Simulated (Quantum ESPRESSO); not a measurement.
K2Se under changes of volume

One of the cells (37.690 Å³/atom); the others are scaled copies at fixed shape and fractional positions:

```
Se K
1.0
     0.00000    3.83800    3.83800
     3.83800    0.00000    3.83800
     3.83800    3.83800    0.00000
Se K
1 2
Direct
  0.00000 0.00000 0.00000
  0.75000 0.75000 0.75000
  0.25000 0.25000 0.25000
```

- Program: Quantum ESPRESSO 7.5
- Functional: PBE
- Potentials or basis: SSSP 1.3 efficiency PBE
- Cutoff: 816 eV
- Density cutoff: 6531 eV
- k mesh: 6 × 6 × 6
- Occupations: fermi-dirac, width 0.05 eV
- Spin: no spin polarisation

```tsv
volume (Å³/atom)	energy over the lowest point (meV/atom)	pressure (GPa)	gap on the mesh (eV)
35.428	16.37	1.7	2.29
36.182	9.36	1.2	2.24
36.936	4.43	0.8	2.20
37.690	1.37	0.4	2.15
38.444	0.00	0.1	2.11
39.197	0.14	-0.2	2.07
39.951	?	?	?
```

Task: What does the run at 39.951 Å³/atom give?

Result: Energy over the lowest point 1.64 meV/atom; pressure -0.5 GPa; gap on the mesh 2.03 eV.

Worked out: A Birch-Murnaghan fit of order 3 (a polynomial in V^(-2/3)) to the other rows has its minimum at 38.74 Å³/atom with B0 = V·E''(V) = 15.9 GPa and B' = 4.4. It gives 1.65 meV/atom at 39.951 Å³/atom, against the run's 1.64, and -dE/dV = -0.5 GPa, against -0.5. A straight line through the other rows of the gap, of slope -2.18 eV per unit of ln V, extrapolates to 2.03 eV, against the run's 2.03.

Energies are extrapolated to zero smearing.

A mesh can miss the band edges. Spin-orbit coupling on Se is left out.

Run times: 7 timed runs behind this (PBE single point; inputs of 3 atoms) took 68 to 91 s of wall time each (median 81 s), on one thread of Arm Neoverse V1. Launch command: `OMP_NUM_THREADS=1 pw.x -in pw.in > pw.out`. The hosts were shared with other jobs, which can slow a run.
